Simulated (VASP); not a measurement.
# CaH2O2 (Portlandite) (P-3m1) in VASP: settings compared, part 2 of 2

VASP 6.6.1. Earlier steps stand in the parts before.

### Step 3. Band structure, PBEsol

File INCAR:

```
SYSTEM = CaH2O2
PREC = Accurate
ENCUT = 520
EDIFF = 1E-6
ISMEAR = 0
SIGMA = 0.02
LREAL = .False.
LASPH = .True.
NELM = 80
ALGO = Normal
ISIF = 2
LWAVE = .False.
LCHARG = .False.
GGA = PS
NBANDS = 20
KPAR = 2
```

File KPOINTS:

```
Automatic mesh
0
Gamma
  10 10 6
  0 0 0
```

File POSCAR:

```
CaH2O2
1.0
    3.5890000000      0.0000000000      0.0000000000
   -1.7945000000      3.1081651742      0.0000000000
    0.0000000000      0.0000000000      4.9110000000
Ca O H
1 2 2
Direct
    0.0000000000      0.0000000000      0.0000000000
    0.6666666667      0.3333333333      0.2341000000
    0.3333333333      0.6666666667      0.7659000000
    0.6666666667      0.3333333333      0.4285000000
    0.3333333333      0.6666666667      0.5715000000
```

File KPOINTS_OPT:

```
path GMKGALHA,LM,KH
20
line-mode
reciprocal
 0.0000000000  0.0000000000  0.0000000000  G
 0.5000000000  0.0000000000  0.0000000000  M

 0.5000000000  0.0000000000  0.0000000000  M
 0.3333333333  0.3333333333  0.0000000000  K

 0.3333333333  0.3333333333  0.0000000000  K
 0.0000000000  0.0000000000  0.0000000000  G

 0.0000000000  0.0000000000  0.0000000000  G
 0.0000000000  0.0000000000  0.5000000000  A

 0.0000000000  0.0000000000  0.5000000000  A
 0.5000000000  0.0000000000  0.5000000000  L

 0.5000000000  0.0000000000  0.5000000000  L
 0.3333333333  0.3333333333  0.5000000000  H

 0.3333333333  0.3333333333  0.5000000000  H
 0.0000000000  0.0000000000  0.5000000000  A

 0.5000000000  0.0000000000  0.5000000000  L
 0.5000000000  0.0000000000  0.0000000000  M

 0.3333333333  0.3333333333  0.0000000000  K
 0.3333333333  0.3333333333  0.5000000000  H
```

Potentials or basis: VASP PAW PBE potentials, release 64 (Ca_sv, O, H).

Run with:

```
cat potpaw_PBE.64/Ca_sv/POTCAR potpaw_PBE.64/O/POTCAR potpaw_PBE.64/H/POTCAR > POTCAR
mpirun -np 2 vasp_std > vasp.out
```

OUTCAR:

```text
SYSTEM = CaH2O2
   PREC = Accurate
   ENCUT = 520
   EDIFF = 1E-6
   ISMEAR = 0
   LREAL = .False.
   LASPH = .True.
   NELM = 80
   ISIF = 2
   GGA = PS

 ion  position               nearest neighbor table
   1  0.000  0.000  0.000-   2 2.37   3 2.37   2 2.37   3 2.37   2 2.37   3 2.37
   2  0.667  0.333  0.234-   4 0.95   1 2.37   1 2.37   1 2.37
   3  0.333  0.667  0.766-   5 0.95   1 2.37   1 2.37   1 2.37
   4  0.667  0.333  0.428-   2 0.95
   5  0.333  0.667  0.572-   3 0.95

  LATTYP: Found a hexagonal cell.
 ALAT       =     3.5890000000
 C/A-ratio  =     1.3683477292

  Lattice vectors:

 A1 = (   3.5890000000,   0.0000000000,   0.0000000000)
 A2 = (  -1.7945000000,   3.1081651742,   0.0000000000)
 A3 = (   0.0000000000,   0.0000000000,   4.9110000000)

Analysis of symmetry for initial positions (statically):
=====================================================================
 Subroutine PRICEL returns:
 Original cell was already a primitive cell.

[... 174 lines left out ...]

  energy without entropy =      -28.71643806  energy(sigma->0) =      -28.71643806

 E-fermi :  -0.3588     XC(G=0):  -9.2224

 val. band max:       -0.4493798210   @ k =   0.0000   0.0000   0.0000
 cond. band min:       3.6249730779   @ k =   0.0000   0.0000   0.0000
 fundamental gap:      4.0743528990
 Fermi energy:        -0.3588270805

 k-point     1 :       0.0000    0.0000    0.0000
  band No.  band energies     occupation
      1     -37.3251      2.00000
      2     -18.9814      2.00000
      3     -18.3123      2.00000
      4     -18.3123      2.00000
      5     -17.8042      2.00000
      6     -16.6086      2.00000
[... 541 lines left out ...]
     19      10.1269      0.00000
     20      11.7502      0.00000

 [... further k-points ...]

------------------------ aborting loop because EDIFF is reached ----------------------------------------

  FORCE on cell =-STRESS in cart. coord.  units (eV):
  Direction    XX          YY          ZZ          XY          YZ          ZX
  --------------------------------------------------------------------------------------
  -------------------------------------------------------------------------------------
  Total       -0.5085942     -0.5085942      1.6728601     -0.0000000      0.0000000      0.0000000
  in kB      -14.8742311    -14.8742311     48.9240848     -0.0000000      0.0000000      0.0000000
  external PRESSURE =       6.3918742 kB  Pullay stress =       0.0000000 kB

 VOLUME and BASIS-vectors are now :
 -----------------------------------------------------------------------------
  energy-cutoff  :      520.00
  volume of cell :       54.78
      direct lattice vectors                 reciprocal lattice vectors
     3.589000000  0.000000000  0.000000000     0.278629145  0.160866612  0.000000000
    -1.794500000  3.108165174  0.000000000     0.000000000  0.321733223  0.000000000
     0.000000000  0.000000000  4.911000000     0.000000000  0.000000000  0.203624516

 POSITION                                       TOTAL-FORCE (eV/Angst)
 -----------------------------------------------------------------------------------
      0.00000      0.00000      0.00000        -0.000000      0.000000      0.000000
      1.79450      1.03606      1.14967         0.000000      0.000000     -1.211105
     -0.00000      2.07211      3.76133         0.000000      0.000000      1.211105
      1.79450      1.03606      2.10436        -0.000000     -0.000000      1.168215
     -0.00000      2.07211      2.80664        -0.000000      0.000000     -1.168215
 -----------------------------------------------------------------------------------
    total drift:                                0.000000     -0.000000      0.000000

  FREE ENERGIE OF THE ION-ELECTRON SYSTEM (eV)
  ---------------------------------------------------
  free  energy   TOTEN  =       -28.7164380610 eV

  energy  without entropy=      -28.7164380610  energy(sigma->0) =      -28.71643806
```

Run time: 68 s. Hardware: 2 MPI ranks of Intel Xeon Platinum 8259CL at 2.50GHz (Skylake/Cascade Lake), shared host; peak memory 0.27 GiB.

Results:

```
Free energy             : -28.7164 eV
Pressure                : 0.6 GPa
Largest force           : 1.211 eV/Å
Band gap on the k mesh  : 4.07 eV, direct
Band gap along the path : 4.07 eV, direct
```

Forces on the atoms (eV/Å):
```
Ca   0.000  0.000  0.000
O    0.000  0.000 -1.211
O    0.000  0.000  1.211
H    0.000  0.000  1.168
H    0.000  0.000 -1.168
```

Stress tensor (GPa, compression positive):
```
-1.49  0.00  0.00
 0.00 -1.49  0.00
 0.00  0.00  4.89
```

Levels at the corners of the path, in eV from the valence-band top:
| point | band 9 | band 10 | band 11 | band 12 | band 13 | band 14 | band 15 | band 16 |
| --- | --- | --- | --- | --- | --- | --- | --- | --- |
| Γ | -1.13 | -1.13 | 0.00 | 0.00 | 4.07 | 7.51 | 7.93 | 7.93 |
| M | -1.96 | -0.87 | -0.68 | -0.63 | 5.96 | 7.28 | 7.65 | 9.12 |
| M | -1.96 | -0.87 | -0.68 | -0.63 | 5.96 | 7.28 | 7.65 | 9.12 |
| K | -1.62 | -1.24 | -1.24 | -0.21 | 6.82 | 7.13 | 7.13 | 9.14 |
| K | -1.62 | -1.24 | -1.24 | -0.21 | 6.82 | 7.13 | 7.13 | 9.14 |
| Γ | -1.13 | -1.13 | 0.00 | 0.00 | 4.07 | 7.51 | 7.93 | 7.93 |
| Γ | -1.13 | -1.13 | 0.00 | 0.00 | 4.07 | 7.51 | 7.93 | 7.93 |
| A | -0.98 | -0.98 | -0.20 | -0.20 | 5.58 | 7.16 | 7.77 | 7.77 |
| A | -0.98 | -0.98 | -0.20 | -0.20 | 5.58 | 7.16 | 7.77 | 7.77 |
| L | -1.33 | -0.99 | -0.97 | -0.32 | 6.75 | 7.63 | 8.35 | 8.76 |
| L | -1.33 | -0.99 | -0.97 | -0.32 | 6.75 | 7.63 | 8.35 | 8.76 |
| H | -1.09 | -1.09 | -1.02 | -0.85 | 7.87 | 7.87 | 8.21 | 9.08 |
| H | -1.09 | -1.09 | -1.02 | -0.85 | 7.87 | 7.87 | 8.21 | 9.08 |
| A | -0.98 | -0.98 | -0.20 | -0.20 | 5.58 | 7.16 | 7.77 | 7.77 |
| L | -1.33 | -0.99 | -0.97 | -0.32 | 6.75 | 7.63 | 8.35 | 8.76 |
| M | -1.96 | -0.87 | -0.68 | -0.63 | 5.96 | 7.28 | 7.65 | 9.12 |
| K | -1.62 | -1.24 | -1.24 | -0.21 | 6.82 | 7.13 | 7.13 | 9.14 |
| H | -1.09 | -1.09 | -1.02 | -0.85 | 7.87 | 7.87 | 8.21 | 9.08 |

Caveat: the PAW data sets were made with another functional, which shifts forces and pressure a little.

### Step 4. The reference run

An earlier run on the cell as given: functional PBE; potentials or basis VASP PAW PBE potentials, release 64 (Ca_sv, O, H); cutoff 520 eV; k mesh 9 × 9 × 6; occupations fermi-dirac, width 0.05 eV; no spin polarisation.

* Pressure: 3.1 GPa
* Largest force: 0.948 eV/Å
* Band gap on the k mesh: 4.25 eV, direct

### Step 5. Summary

| task | level | potentials or basis | k mesh | smearing | ladder | gap on the mesh (eV) | pressure (GPa) | largest force (eV/Å) |
| --- | --- | --- | --- | --- | --- | --- | --- | --- |
| band structure | LDA | VASP PAW LDA potentials, release 64 (Ca_sv, O, H) | 10 × 10 × 6 | gaussian 0.02 eV | free | 3.93 | -2.0 | 1.47 |
| band structure | PBEsol | VASP PAW PBE potentials, release 64 (Ca_sv, O, H) | 10 × 10 × 6 | gaussian 0.02 eV | free | 4.07 | 0.6 | 1.21 |
| single point | PBE | VASP PAW PBE potentials, release 64 (Ca_sv, O, H) | 9 × 9 × 6 | fermi-dirac 0.05 eV | - | 4.25 | 3.1 | 0.95 |

Alike in all rows: no spin polarisation; cell as given; cutoff (eV) 520.

Caveats: forces of over 1 eV/Å show positions far from the minimum, so gaps and moduli don't describe the material at rest (some runs); the PAW data sets were made with another functional, which shifts forces and pressure a little (some runs); an odd mesh through Γ misses points on the zone boundary, where band edges often lie (some runs).

Absolute energies hang on the potentials; compare differences alone.
